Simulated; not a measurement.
**How the functional moves the response of GaN (P6_3mc) (PBEsol, LDA and r²SCAN)**

```xyz
4
Lattice="3.1826 0.0000 0.0000 -1.5913 2.7562 0.0000 0.0000 0.0000 5.1854" Properties=species:S:1:pos:R:3 pbc="T T T"
Ga    0.0000    1.8375   -0.0042
Ga    1.5913    0.9187    2.5885
N     0.0000    1.8375    1.9487
N     1.5913    0.9187    4.5414
```

This cell (11.37 Å³ an atom) was relaxed by PAW under PBEsol, and each functional gets its own cell relaxed so. Quantity: elastic moduli (Hill averages, relaxed ions; θ_D from sound speeds over directions).

Runs: (1) PBEsol, all-electron LAPW, scalar-relativistic; k mesh 8×8×4, strains of ±0.003, fixed occupations, basis error target 1 meV/atom. (2) LDA, all-electron LAPW, scalar-relativistic; k mesh 8×8×4, strains of ±0.003, fixed occupations, basis error target 1 meV/atom. (3) r²SCAN, all-electron LAPW, scalar-relativistic; k mesh 8×8×4, strains of ±0.005, fixed occupations, basis error target 1 meV/atom.

Under PBEsol: B = 189 GPa, G = 107 GPa, C11 = 345 GPa, C33 = 382 GPa, C44 = 91.7 GPa, ν = 0.261, θ_D = 615 K.

Q: Which way does LDA move the volume, and by how much?

A: a = 3.152, c = 5.138 Å, 11.05 Å³ an atom: 2.8 % smaller.

Q: What does LDA give for these quantities?

A: 

| quantity | PBEsol | LDA | change |
| --- | --- | --- | --- |
| B | 189 GPa | 203 GPa | +8 % |
| G | 107 GPa | 113 GPa | +6 % |
| C11 | 345 GPa | 368 GPa | +7 % |
| C33 | 382 GPa | 411 GPa | +7 % |
| C44 | 91.7 GPa | 96.5 GPa | +5 % |
| ν | 0.261 | 0.265 | +2 % |
| θ_D | 615 K | 630 K | +2 % |

Q: Which way does r²SCAN move the volume, and by how much?

A: a = 3.183, c = 5.184 Å, 11.37 Å³ an atom: the same within 0.1 %.

Q: What does r²SCAN give for these quantities?

A: 

```csv
quantity,PBEsol,r²SCAN,change
B,189 GPa,197 GPa,+4 %
G,107 GPa,114 GPa,+6 %
C11,345 GPa,363 GPa,+5 %
C33,382 GPa,400 GPa,+5 %
C44,91.7 GPa,98.0 GPa,+7 %
ν,0.261,0.257,-1 %
θ_D,615 K,634 K,+3 %
```

Keep in mind: constants at zero field, no piezoelectric stiffening.

Wall time of the runs with 4 atoms in the input: LDA elastic-constant run, 7.2 min on one thread of AMD EPYC 9R45 (Zen 5); PBEsol elastic-constant run, 11 min on 2 threads of Arm Neoverse V2; r2SCAN elastic-constant run, 17 min on 2 threads of Intel Xeon Platinum 8259CL (Skylake/Cascade Lake). Launch command of the longest: `dft run input.yaml --threads 2 --pin off --max-ram 5120MiB --backend cpu --events-out ev --progress --plain --runs-dir out`. The times give a sense of scale, and aren't a controlled comparison. The hosts were shared, and the program was a development build.
